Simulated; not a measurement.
CoCN, space group R3m, a fixed-spin-moment curve

With the program's Python interface.

Run as a notebook:

```python
from dataclasses import dataclass

import dft as az
```

```python
@dataclass(frozen=True)
class Options:
    kmesh: tuple[int, ...] = (11, 11, 11)
    ecut: int = 450
    functional: str = "pbe"
```

```python
settings = Options()
```

```python
cell = (
    az.Lattice.from_parameters(2.80398, 2.80398, 10.82111, alpha=90, beta=90, gamma=120)
    .space_group(160)
    .atom("Co", (0.0, 0.0, 0.0025))
    .atom("C", (1 / 3, 2 / 3, 0.11154))
    .atom("N", (1 / 3, 2 / 3, 0.2285))
    .primitive()
)
```

```python
[site.symbol for site in cell.resolved().sites]
```

    ['Co', 'C', 'N']

```python
base = (
    cell.calculation()
    .occupations(az.OccupationsMethod.GAUSSIAN, width=150 * az.meV)
    .kpoints(*settings.kmesh, center="gamma")
    .basis(settings.ecut)  # a bare number is in eV
    .functional(settings.functional)
)
# a hard lock holds the total moment, with one Fermi level a spin
rows = []
for total in [0.0, 0.5, 1.0, 1.5, 2.0, 2.5, 3.0]:
    rep = base.spin("collinear", total=total, lock="hard").run().report
    up, down = rep["spin_fermi_energies_ev"]
    rows.append((total, rep["free_energy_ev"], up - down, rep["absolute_magnetization_mub"]))
reference = rows[0][1]
rows = [(m, 1000 * (e - reference), split, size) for m, e, split, size in rows]
lines = [",".join(["total muB", "F - F(0) meV", "EF up - down eV", "absolute muB"])] + [",".join(f"{v:.4f}" if isinstance(v, float) else str(v) for v in row) for row in rows]
print("\n".join(lines))
with open("fsm.csv", "w") as handle:
    handle.write("\n".join(lines) + "\n")
best = min(rows, key=lambda row: row[1])
print(f"lowest at {best[0]} muB per cell, {best[1]:.1f} meV against the first point")
```

    RunWarning: this spin-polarised run has no starting moment large enough to seed its density, and nothing else in its deck makes the two spin channels differ, so an SCF from that start keeps the [...]
    total muB,F - F(0) meV,EF up - down eV,absolute muB
    0.0000,0.0000,0.0000,0.0000
    0.5000,53.2458,0.3088,0.5107
    1.0000,136.5478,0.3601,1.0179
    1.5000,234.8482,0.4395,1.5240
    2.0000,374.3439,0.9187,2.0238
    2.5000,779.1227,2.0927,2.5119
    3.0000,1386.5823,2.7171,3.0064
    lowest at 0.0 muB per cell, 0.0 meV against the first point

The lowest point lies at 0 μB a cell, the first of the scan; at 3 μB the energy is 1387 meV above the lowest.

What to keep in mind:
- The mesh is modest for a metal, so energies can be off by several to tens of meV an atom and pressures by half a GPa or more; differences at equal mesh fare better.
- This cell is a computed structure, which may not be the phase found in nature.
- Warnings are shown shortened and without file and line.
- Only points where the Fermi levels of the two spins meet (minima, maxima and zero moment) are free solutions; a shallow minimum can lie between the points.
- Finished in 2.6 min on 1 thread of Arm Neoverse V2, on a shared host, peak memory 0.51 GiB.
